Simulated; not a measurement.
ZnCdSe$_{2}$: how the axes shrink under pressure

ZnCdSe$_{2}$, P3m1, a = 4.125 Å, c = 6.830 Å. The structure is a Materials Project entry; whether it is the stable form wasn't checked. The program: PBEsol, PAW, 420 eV, Γ-centred 12×12×6 mesh on 4 atoms, Gaussian smearing 0.02 eV; no spin polarisation. Cell and atoms are relaxed at each pressure, and no other structure is tried, so the rows at high pressure may lie past a change of phase. y = 100 ln(c/c0) with c0 = 6.8300 Å, so nearly a change in per cent. The pressures are the targets, met within 0.02 GPa.

| P (GPa) | y | 100 ln(a/a0) |
| --- | --- | --- |
| -1.0 | ? | ? |
| 0.0 | 0.00 | 0.00 |
| 1.0 | -0.45 | -0.66 |
| 4.0 | -1.58 | -2.33 |
| 12.0 | -3.49 | -5.90 |

Fit y = c1 P + c2 P² to the other rows, give the linear compressibility along c, and predict the missing y.

Least squares on the rows shown. y = −0.4489 P + 0.01318 P². The linear compressibility along c is −c1/100 = 4.49 per TPa, against 6.33 along a from the same fit to the last column (its missing entry is 0.65): the crystal is softer along a at low pressure. The runs next to zero pressure give 4.85 and 6.52, so a parabola over the whole range misstates the start. At P = -1.0 the fit asked for gives 0.46. The run gave 0.53, so the fit is 0.07 too low, 1.7 % of the span of the series, against an rms of 0.009 on the fitted rows. The row lies outside the fitted range. With a term in P³ added, a fit to the same known rows (none to spare) predicts 0.49, which recovers part of the miss; the known rows don't hold the rest.

Cost: 5 runs of about 26 core-minutes in all, on Arm Neoverse N1 (shared hosts).